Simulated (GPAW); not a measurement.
SiC (Moissanite):

```xyz
4
Lattice="3.0760 0.0000 0.0000 -1.5380 2.6639 0.0000 0.0000 0.0000 5.0480" Properties=species:S:1:pos:R:3 pbc="T T T"
Si    1.5380    0.8880    2.5240
Si    0.0000    1.7759    0.0000
C     1.5380    0.8880    4.4675
C     0.0000    1.7759    1.9435
```

- Program: GPAW 26.7.0
- Task: relaxation of cell and atoms
- Functional: rSCAN
- Potentials or basis: GPAW PAW data sets (gpaw-data 1.2.1)
- Cutoff: 800 eV
- Basis: pw
- k mesh: 7 × 7 × 4
- Occupations: fermi-dirac, width 0.05 eV
- Spin: no spin polarisation

At the start: pressure 0.2 GPa; volume 10.34 Å³/atom.

Q: Where does the relaxation end?

A: Over 3 steps the energy falls by 9.2 meV/atom; space group P6_3mc (No. 186, to 0.05 Å).

The path:
| step | energy change (eV) | largest force (eV/Å) | pressure (GPa) | volume (Å³) |
| --- | --- | --- | --- | --- |
| 1 | 0.0000 | 0.7730 | 0.18 | 41.36 |
| 2 | -0.0269 | 0.4159 | -0.05 | 41.37 |
| 3 | -0.0366 | 0.0454 | -0.11 | 41.37 |

Final structure:
```
Si C
1.0
     3.07799    0.00000    0.00000
    -1.53900    2.66562    0.00000
     0.00000    0.00000    5.04175
Si C
2 2
Cartesian
  1.5390 0.8885 2.5447
  0.0000 1.7771 0.0238
  1.5390 0.8885 4.4382
  0.0000 1.7771 1.9173
```

Caveat: the real-space grid changes only in steps as the cell moves; the PAW data sets were made with another functional, which shifts forces and pressure a little.

The rSCAN cell relaxation behind this (4 atoms in its input) took 5.2 min on one thread of Arm Neoverse V1. The host was shared with other jobs, which can slow a run.
